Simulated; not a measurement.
# MoP (P-6m2): a series of runs, part 2 of 2

The steps go on from the part before.

### Step 4. Band structure, revPBE

The input, input.yaml:

```yaml
crystal:
  lattice:
    - [3.223, 0.0, 0.0]
    - [-1.6115, 2.7911998764, 0.0]
    - [0.0, 0.0, 3.191]
  atoms:
    - { symbol: Mo, position: [0.0, 0.0, 0.0] }
    - { symbol: P, position: [0.3333333333, 0.6666666667, 0.5] }
hamiltonian:
  xc: revpbe
  pseudopotentials: { kind: paw }
kpoints:
  mp_grid: { grid: [10, 10, 8] }
  band_path:
    path:
      - [[0.0, 0.0, 0.0], [0.5, 0.0, 0.0], [0.3333333333, 0.3333333333, 0.0], [0.0, 0.0, 0.0], [0.0, 0.0, 0.5], [0.5, 0.0, 0.5], [0.3333333333, 0.3333333333, 0.5], [0.0, 0.0, 0.5]]
      - [[0.5, 0.0, 0.5], [0.5, 0.0, 0.0]]
      - [[0.3333333333, 0.3333333333, 0.0], [0.3333333333, 0.3333333333, 0.5]]
    npoints: 14
scf:
  occupations: { method: fermi_dirac, width: 0.05 }
  n_extra_bands: 6
output:
  forces: true
  stress: true
  eigenvalues: true
  fatbands: true
```

On the command line:

```
dft run input.yaml --threads 2 --pin off --max-ram 5632MiB --backend cpu --events-out ev --progress --plain --runs-dir out
```

Run time: 3.5 s. Hardware: 2 threads of Arm Neoverse V2, shared host; peak memory 0.31 GiB.

It converged, with:

```
Free energy            : -5720.3283 eV
Pressure               : 4.7 GPa
Band gap on the k mesh : none (metal or under the smearing width)
```

Stress tensor (GPa, compression positive):
```
4.79 0.00 0.00
0.00 4.79 0.00
0.00 0.00 4.46
```

Levels at the corners of the path, in eV from the Fermi level:
| point | band 7 | band 8 | band 9 | band 10 | band 11 | band 12 |
| --- | --- | --- | --- | --- | --- | --- |
| Γ | -3.29 | -3.29 | -0.70 | 0.28 | 0.28 | 4.15 |
| M | -3.93 | -3.71 | -1.26 | -0.42 | 1.74 | 2.39 |
| K | -5.24 | -3.75 | -1.51 | -0.06 | 0.70 | 0.82 |
| Γ | -3.29 | -3.29 | -0.70 | 0.28 | 0.28 | 4.15 |
| A | -2.71 | -2.71 | -1.66 | -1.66 | 1.35 | 2.95 |
| L | -5.28 | -4.42 | -1.02 | 1.45 | 1.86 | 3.57 |
| H | -5.69 | -3.24 | -1.29 | 1.57 | 3.32 | 4.24 |
| A | -2.71 | -2.71 | -1.66 | -1.66 | 1.35 | 2.95 |
| L | -5.28 | -4.42 | -1.02 | 1.45 | 1.86 | 3.57 |
| M | -3.93 | -3.71 | -1.26 | -0.42 | 1.74 | 2.39 |
| K | -5.24 | -3.75 | -1.51 | -0.06 | 0.70 | 0.82 |
| H | -5.69 | -3.24 | -1.29 | 1.57 | 3.32 | 4.24 |

Caveat: the PAW data sets come from PBE, with cores solved anew for the run's functional, which leaves a small shift of forces and pressure.

### Step 5. Band structure, BLYP

input.yaml: that of step 4 with these lines changed.

```diff
@@ -9,3 +9,3 @@
 hamiltonian:
-  xc: revpbe
+  xc: blyp
   pseudopotentials: { kind: paw }
@@ -26,2 +26,2 @@
   eigenvalues: true
-  fatbands: true
+  fatbands: false
```

Potentials or basis: built-in PAW.

On the command line:

```
dft run input.yaml --threads 2 --pin off --max-ram 5632MiB --backend cpu --events-out ev --progress --plain --runs-dir out
```

Log:

```text
Warning: RAYON_NUM_THREADS=2 ignored (pool sized by the plan → 2); use --threads N
scf.n_extra_bands = 6 over 10 filled bands (N_el = 19.0): the run solves 16 bands
Engine: dft, aarch64-unknown-linux-gnu
Pseudopotentials: kind: paw
Pseudopotential: Mo, paw, valence charge 14, recommended cutoff 420 eV (normal), Mo.paw
Pseudopotential: P, paw, valence charge 5, recommended cutoff 420 eV (normal), P.paw
Functional definition: BLYP
  parameter beta = 0.0042
  parameter a = 0.04918
  parameter b = 0.132
  parameter c = 0.2533
  parameter d = 0.349
  exchange = b88_x(beta = beta)
  correlation = lyp_c(a = a, b = b, c = c, d = d)
Crystal: 2 atoms, lattice volume = 28.706 Å³
Basis set: ecut = 420 eV, 551 PW (Γ), exchange–correlation on 48×48×48 points (8 copies of the dense FFT grid, shifted against one another)
Bands: 16, of which v1, the nominal top of the filled ones, is band 10 counted from 1 (9 counted from 0)
Symmetry: 12 space group operations
Space group: P-6m2 (ITA 187), of the structure as read, at distance tolerance 3.1e-5 Å
k-points: 70 of 800 (time reversal used)
Non-local potential: Mo, projectors of the file, l = 0: 3, l = 1: 2, l = 2: 2, l = 3: 1
Non-local potential: P, projectors of the file, l = 0: 2, l = 1: 2, l = 2: 2
PAW form: soft (Blöchl's): semilocal exchange-correlation on the pseudo side does not see the compensation charge
PAW frozen core: Mo, regenerated for the run's functional, and the local potential with it (the file was generated under x = pbe(κ = 0.804, μ = 0.2195149727645171), c = pbe(β = 0.06672455060314922))
PAW frozen core: P, regenerated for the run's functional, and the local potential with it (the file was generated under x = pbe(κ = 0.804, μ = 0.2195149727645171), c = pbe(β = 0.06672455060314922))
PAW one-centre angular grid: Mo, 590 points (default); XC on 64 Gauss nodes
[... 13 lines left out ...]
NSCF: frozen V_eff on 129 k-points
SCF converged after 6 iterations
Free energy (F): -5729.749198 eV
Harris-Foulkes:  -5729.749198 eV  (|F-HF|=1.35e-8)
Internal energy: -5729.744786 eV  (E = F + TS)
E sigma→0 (E₀):  -5729.746992 eV
Entropy (-TS):   -0.004411 eV (-2.206 meV/atom)
Fermi energy:    17.722233 eV
--- Per-component energies (eV) ---
  E_band       = -53.167615
  E_kinetic    = 519.680301
  E_local      = -1031.308050  (includes V_loc(G=0)·N_el)
  E_nonlocal   = 178.298277
  E_hartree    = 359.617105
  E_xc         = -243.094436
  E_vxc        = -287.005012  (∫ρ·V_xc dr)
  E_paw        = -3793.043110  (= ΣΔE_a)
  E_vpaw       = -152.070660  (= ΣTr[D̂ρ^β])
  E_aug_tail   = 0.000039  (compensation charges beyond the density's cutoff)
  E_ewald      = -1719.999773
  E_core_change = 0.104860  (= ΣΔE_core)
  E_smearing   = -0.004411  (= −TS)
  E_closure    = 0.000000  (closes the sum)
  Σ components = -5729.749198   (vs F -5729.749198, Δ=0.00e0)
--- Forces (eV/Å), atoms counted from 1 ---
  atom   1  Mo     0.00000000    -0.00000000     0.00000000
  atom   2  P      0.00000000    -0.00000000     0.00000000
  max |Σ_I F_I| component: 1.48e-16 eV/Å
--- Stress (GPa, compression-positive) ---
       13.779622       0.000000       0.000000
        0.000000      13.779622       0.000000
        0.000000       0.000000      12.707678
  P = ⅓ Tr σ = 13.4223 GPa (134.223 kbar)
--- Band table (eV; the first three rows and the last of 70) ---
  k-point 0: bands = ["-43.4884", "-17.6412", "-17.4238", "-17.4238", "3.8809", "13.7020", "14.4499", "14.4499", "17.0272", "17.9849", "17.9849", "21.8074", "21.8074", "23.4939", "26.7802", "26.7802"]
  k-point 1: bands = ["-43.4856", "-17.6842", "-17.4201", "-17.4201", "4.1292", "13.3623", "14.5638", "14.5638", "16.9769", "17.4251", "17.4251", "22.1660", "22.1660", "23.7136", "26.6429", "26.6429"]
  k-point 2: bands = ["-43.4787", "-17.7867", "-17.4110", "-17.4110", "4.8159", "12.2285", "14.8433", "14.8433", "16.5355", "16.5355", "17.4461", "21.9405", "21.9405", "24.2628", "27.6041", "27.6041"]
  k-point 69: bands = ["-43.4345", "-17.8453", "-17.6476", "-17.5824", "6.8214", "11.0713", "12.1241", "14.5437", "16.4288", "19.3302", "20.9322", "21.2742", "22.3034", "23.3730", "23.4252", "27.7592"]
```

bands.tsv:

```text
# k_distance	band_0	band_1	band_2	band_3	band_4	band_5	band_6	band_7	band_8	band_9	band_10	band_11	band_12	band_13	band_14	band_15
# fermi_ev = 17.722233
[... 145 lines left out ...]
8.892619	-61.158237	-35.538951	-35.359409	-35.330853	-10.868209	-6.610118	-5.434149	-3.652969	-1.287221	1.471675	3.063467	3.939638	4.374349	5.014155	6.817103	10.966221
8.962941	-61.157121	-35.553839	-35.356796	-35.328770	-10.870609	-6.690786	-5.506811	-3.382238	-1.246055	1.516952	3.160000	4.268696	4.391775	4.663398	6.330521	10.892618
9.033264	-61.156430	-35.563064	-35.355175	-35.327479	-10.872259	-6.739889	-5.550434	-3.202172	-1.219659	1.541218	3.216996	4.205381	4.441277	4.826164	5.876583	10.845617
9.103587	-61.156196	-35.566185	-35.354626	-35.327043	-10.872842	-6.756373	-5.564971	-3.138699	-1.210567	1.548474	3.235759	4.184362	4.365157	5.109242	5.587160	10.829414
```

It took 2.9 s on 2 threads of Arm Neoverse V2, shared host; peak memory 0.31 GiB.

What came out:

* Free energy: -5729.7492 eV
* Pressure: 13.4 GPa
* Band gap on the k mesh: none (metal or under the smearing width)

Stress tensor (GPa, compression positive):
```
13.78  0.00  0.00
 0.00 13.78  0.00
 0.00  0.00 12.71
```

Levels at the corners of the path, in eV from the Fermi level:
| point | band 5 | band 6 | band 7 | band 8 | band 9 | band 10 | band 11 | band 12 | band 13 | band 14 |
| --- | --- | --- | --- | --- | --- | --- | --- | --- | --- | --- |
| Γ | -13.84 | -4.02 | -3.27 | -3.27 | -0.70 | 0.26 | 0.26 | 4.09 | 4.09 | 5.77 |
| M | -11.28 | -7.07 | -3.92 | -3.58 | -1.26 | -0.42 | 1.72 | 2.34 | 4.64 | 6.32 |
| K | -10.87 | -6.42 | -5.04 | -3.76 | -1.48 | -0.09 | 0.71 | 0.84 | 6.74 | 8.96 |
| Γ | -13.84 | -4.02 | -3.27 | -3.27 | -0.70 | 0.26 | 0.26 | 4.09 | 4.09 | 5.77 |
| A | -11.45 | -7.66 | -2.72 | -2.72 | -1.63 | -1.63 | 1.32 | 2.94 | 2.94 | 8.11 |
| L | -11.12 | -6.01 | -5.15 | -4.40 | -0.88 | 1.42 | 1.84 | 3.58 | 5.10 | 6.38 |
| H | -10.87 | -6.76 | -5.56 | -3.14 | -1.21 | 1.55 | 3.24 | 4.18 | 4.37 | 5.11 |
| A | -11.45 | -7.66 | -2.72 | -2.72 | -1.63 | -1.63 | 1.32 | 2.94 | 2.94 | 8.11 |
| L | -11.12 | -6.01 | -5.15 | -4.40 | -0.88 | 1.42 | 1.84 | 3.58 | 5.10 | 6.38 |
| M | -11.28 | -7.07 | -3.92 | -3.58 | -1.26 | -0.42 | 1.72 | 2.34 | 4.64 | 6.32 |
| K | -10.87 | -6.42 | -5.04 | -3.76 | -1.48 | -0.09 | 0.71 | 0.84 | 6.74 | 8.96 |
| H | -10.87 | -6.76 | -5.56 | -3.14 | -1.21 | 1.55 | 3.24 | 4.18 | 4.37 | 5.11 |

Caveat: the PAW data sets come from PBE, with cores solved anew for the run's functional, which leaves a small shift of forces and pressure.

### Step 6. Band structure, r2SCAN

input.yaml: that of step 5 with these lines changed.

```diff
@@ -9,3 +9,3 @@
 hamiltonian:
-  xc: blyp
+  xc: r2scan
   pseudopotentials: { kind: paw }
```

Potentials or basis: built-in PAW.

On the command line:

```
dft run input.yaml --threads 2 --pin off --max-ram 5632MiB --backend cpu --events-out ev --progress --plain --runs-dir out
```

It took 6.1 s on 2 threads of Arm Neoverse V2, shared host; peak memory 0.38 GiB.

It converged, with:

```
Free energy            : -5728.1894 eV
Pressure               : 0.7 GPa
Band gap on the k mesh : none (metal or under the smearing width)
```

Stress tensor (GPa, compression positive):
```
 1.32  0.00  0.00
 0.00  1.32  0.00
 0.00  0.00 -0.61
```

Levels at the corners of the path, in eV from the Fermi level:
```csv
point,band 5,band 6,band 7,band 8,band 9,band 10,band 11,band 12,band 13,band 14
Γ,-14.62,-4.26,-3.47,-3.47,-0.79,0.27,0.27,4.37,4.37,6.08
M,-11.85,-7.58,-4.19,-3.81,-1.39,-0.47,1.86,2.58,4.89,6.50
K,-11.40,-6.87,-5.46,-4.01,-1.59,-0.08,0.82,0.96,7.18,9.24
Γ,-14.62,-4.26,-3.47,-3.47,-0.79,0.27,0.27,4.37,4.37,6.08
A,-12.03,-8.23,-2.90,-2.90,-1.72,-1.72,1.52,3.10,3.10,8.47
L,-11.65,-6.45,-5.54,-4.70,-1.10,1.55,2.07,3.82,5.41,6.53
H,-11.38,-7.20,-6.00,-3.47,-1.35,1.76,3.54,4.46,4.59,5.19
A,-12.03,-8.23,-2.90,-2.90,-1.72,-1.72,1.52,3.10,3.10,8.47
L,-11.65,-6.45,-5.54,-4.70,-1.10,1.55,2.07,3.82,5.41,6.53
M,-11.85,-7.58,-4.19,-3.81,-1.39,-0.47,1.86,2.58,4.89,6.50
K,-11.40,-6.87,-5.46,-4.01,-1.59,-0.08,0.82,0.96,7.18,9.24
H,-11.38,-7.20,-6.00,-3.47,-1.35,1.76,3.54,4.46,4.59,5.19
```

Caveat: the PAW data sets come from PBE, with cores solved anew for the run's functional, which leaves a small shift of forces and pressure.

### Step 7. Summary

```csv
level,cutoff (eV),gap on the mesh (eV),pressure (GPa)
PBEsol,420,none,-3.8
RPBE,420,none,5.5
revPBE,420,none,4.7
BLYP,420,none,13.4
r2SCAN,500,none,0.7
```

Alike in all rows: task band structure; potentials or basis built-in PAW; no spin polarisation; cell as given; k mesh 10 × 10 × 8; smearing fermi-dirac 0.05 eV.

Every run on the cell as given and a fine mesh finds a metal. The pressure there spans -3.8 GPa (PBEsol) to 13.4 GPa (BLYP); a positive pressure means that this level wants a larger cell, a negative one a smaller.

Caveats: the PAW data sets come from PBE, with cores solved anew for the run's functional, which leaves a small shift of forces and pressure.

Total energies depend on the potentials used, so only differences within one code and one set of settings carry meaning.
